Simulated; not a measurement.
The system is BeSe.

```
Se Be
1.0
     0.00000    2.53500    2.53500
     2.53500    0.00000    2.53500
     2.53500    2.53500    0.00000
Se Be
1 1
Direct
  0.75000 0.75000 0.75000
  0.00000 0.00000 0.00000
```

Program: an electronic-structure code. Alike in all runs: task band structure; potentials or basis built-in PAW; no spin polarisation; cell as given; k mesh 9 × 9 × 9; cutoff (eV) 420; smearing fermi-dirac 0.05 eV.

Q: Order these runs on this cell by their pressure, lowest first.
A. level LDA
B. level PBE
C. level PBEsol

A: A (0.6 GPa), C (2.9 GPa), B (5.4 GPa).

Caveats: the PAW data sets come from PBE, with cores solved anew for the run's functional, which leaves a small shift of forces and pressure (some runs).

Cost: 3 timed runs behind this (inputs of 2 atoms) took 2 to 2.6 s of wall time each, on 2 threads of Arm Neoverse V2. The hosts were shared, and the program was a development build.
